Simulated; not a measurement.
Runs of the program on VS. Symmetry: P6_3/mmc, No. 194, hexagonal system. Conventional cell: a = 3.340 Å, b = 3.340 Å, c = 5.785 Å, α = 90.00°, β = 90.00°, γ = 120.00°. V (site symmetry -3m) is surrounded by 6 S at 2.41 Å. Around S (site symmetry -6m2) lie 6 V at 2.41 Å.

```tsv
task	level	spin	U	fixed moment (μB)	smearing	points for each segment of the path	hubbard projectors	double counting	gap on the mesh (eV)	pressure (GPa)	moment (μB)	largest force (eV/Å)
band structure	LDA+U	collinear, ferrimagnetic start	V d U = 2.5 eV	4	gaussian 0.01 eV	14	ortho-atomic (the default)	fll (the default)	-	9.2	4.00	(b)
density of states	RPBE	collinear, antiferromagnetic start	-	-	tetrahedron	-	-	-	none	(a)	0.00	-
single point	PBEsol	collinear, ferromagnetic start	-	-	gaussian 0.05 eV	-	-	-	none	-10.3	0.00	-
electrostatic potential	PBE+D4+U	collinear, random start	V d U = 8 eV	4	fermi-dirac 0.1 eV	-	ortho-atomic (the default)	fll (the default)	-	39.1	4.00	0.11
single point	PBE	collinear, ferromagnetic start	-	-	gaussian 0.05 eV	-	-	-	none	-3.8	0.00	-
```

Alike in all rows: potentials or basis built-in PAW; cell as given; k mesh 9 × 9 × 5; cutoff (eV) 420.

Question: Estimate the missing entries.

Answer: (a) -0.3; (b) 0.21.

Caveats: the starting moments weren't kept (some runs); the PAW data sets come from PBE, with cores solved anew for the run's functional, which leaves a small shift of forces and pressure (some runs); the magnetic or orbital state may not be the lowest (some runs); the total moment is fixed, so each spin has its own Fermi level (some runs); the thresholds are loose for stress (some runs); with tetrahedron occupations forces and stress needn't match the slope of the energy (some runs); the pressure on the cell as given is tens of GPa (some runs).

A gap of «none» marks a metal or a gap under the smearing width.

Timing: 5 timed runs behind this (inputs of 4 atoms) needed 8.2 s to 4 min of wall time each (median 19 s), on 2 threads of Arm Neoverse N1. Of these: PBEsol single point, 8.2 s; PBE single point, 9.1 s; LDA+U band structure, 4 min. Launch command: `dft run input.yaml --threads 2 --pin off --max-ram 5632MiB --backend cpu --events-out ev --progress --plain --runs-dir out`. This isn't a like-for-like benchmark. The hosts were shared, so the times are rough. The program was a development build.
